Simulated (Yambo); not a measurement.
Here is a Yambo 5.3.0 calculation.

The input optics5.in:

```
optics
chi
tddft
Chimod= "LRC"
% BndsRnXd
 1 | 33 |
%
NGsBlkXd= 2 Ry
% LongDrXd
 1 | 0 | 0 |
%
% QpntsRXd
 1 | 1 |
%
% EnRngeXd
 0 | 10 | eV
%
% DmRngeXd
 0.1 | 0.1 | eV
%
ETStpsXd= 300
LRC_alpha= -1.0
```

File scf.in:

```
&CONTROL
  calculation = 'scf'
  prefix = 'pwscf'
  outdir = './tmp'
  pseudo_dir = './pseudo'
/
&SYSTEM
  ibrav = 0
  A = 4.00759839
  nat = 2
  ntyp = 2
  ecutwfc = 86
  nbnd = 26
  occupations = 'smearing'
  smearing = 'fd'
  degauss = 0.00367493
  force_symmorphic = .true.
/
&ELECTRONS
  conv_thr = 4d-10
  electron_maxstep = 120
  mixing_beta = 0.5
/
ATOMIC_SPECIES
Se    78.9710 Se.upf
Zn    65.3800 Zn.upf
CELL_PARAMETERS alat
   0.0000000000    0.7071067817    0.7071067817
   0.7071067817    0.0000000000    0.7071067817
   0.7071067817    0.7071067817    0.0000000000
ATOMIC_POSITIONS alat
Se     1.0606601726    1.0606601726    1.0606601726
Zn     0.0000000000    0.0000000000    0.0000000000
K_POINTS automatic
8 8 8 0 0 0
```

The input nscf.in:

```
&CONTROL
  calculation = 'nscf'
  prefix = 'pwscf'
  outdir = './tmp'
  pseudo_dir = './pseudo'
/
&SYSTEM
  ibrav = 0
  A = 4.00759839
  nat = 2
  ntyp = 2
  ecutwfc = 86
  nbnd = 38
  occupations = 'fixed'
  force_symmorphic = .true.
/
&ELECTRONS
  conv_thr = 1d-08
  diago_full_acc = .true.
  diago_thr_init = 1d-06
/
ATOMIC_SPECIES
Se    78.9710 Se.upf
Zn    65.3800 Zn.upf
CELL_PARAMETERS alat
   0.0000000000    0.7071067817    0.7071067817
   0.7071067817    0.0000000000    0.7071067817
   0.7071067817    0.7071067817    0.0000000000
ATOMIC_POSITIONS alat
Se     1.0606601726    1.0606601726    1.0606601726
Zn     0.0000000000    0.0000000000    0.0000000000
K_POINTS automatic
8 8 8 0 0 0
```

Potentials or basis: PseudoDojo 0.4.1 SR PBE standard.

Launch:

```console
$ OMP_NUM_THREADS=1 pw.x -in scf.in > scf.out
$ OMP_NUM_THREADS=1 pw.x -in nscf.in > nscf.out
$ cd tmp/pwscf.save; p2y; mv SAVE ../..; cd ../..
$ OMP_NUM_THREADS=1 yambo
$ OMP_NUM_THREADS=1 yambo -F optics5.in -J optics5 -C optics5_out
```

Problem. Estimate the electronic dielectric constant along the field.

Solution. 14.00.

Problem. Predict the electronic dielectric constant along the field, independent particles.

Solution. 8.06.

Problem. Estimate the band gap on the k mesh, mean-field level.

Solution. 1.29 eV, direct.

Dielectric function (along the field direction of the input):
| energy (eV) | real part | imaginary part |
| --- | --- | --- |
| 0.27 | 14.21 | 0.75 |
| 0.60 | 15.24 | 1.05 |
| 0.94 | 18.45 | 2.75 |
| 1.27 | 5.94 | 14.69 |
| 1.61 | 10.95 | 2.11 |
| 1.94 | 16.78 | 2.78 |
| 2.27 | 23.34 | 22.79 |
| 2.61 | 8.84 | 5.40 |
| 2.94 | 25.46 | 18.78 |
| 3.28 | -5.01 | 12.79 |
| 3.61 | 4.94 | 4.90 |
| 3.95 | 0.78 | 20.95 |
| 4.28 | -3.72 | 9.97 |
| 4.62 | 0.26 | 5.41 |
| 4.95 | 3.16 | 16.33 |
| 5.28 | -8.68 | 10.32 |
| 5.62 | -3.79 | 4.88 |
| 5.95 | -1.86 | 3.04 |
| 6.29 | -0.67 | 6.68 |
| 6.62 | -2.85 | 4.33 |
| 6.96 | -3.09 | 4.70 |
| 7.29 | -2.59 | 2.72 |
| 7.63 | -0.69 | 3.50 |
| 7.96 | -1.78 | 3.10 |
| 8.29 | -1.40 | 2.67 |
| 8.63 | -2.38 | 1.92 |
| 8.96 | -1.18 | 1.98 |
| 9.30 | -0.92 | 1.74 |
| 9.63 | -1.00 | 1.40 |
| 10.00 | -1.17 | 1.89 |

Caveat: the long-range kernel's strength is typed, not fitted to the crystal's screening; spectra need much finer meshes, so this one isn't converged; independent-particle spectra lack excitons. A k mesh can miss the band edges.

Time and hardware: the Yambo run behind this (2 atoms in its input) took 6.7 s of wall time on one thread of Arm Neoverse V2. The host was shared, so the time is rough. The ground-state run before it isn't counted.
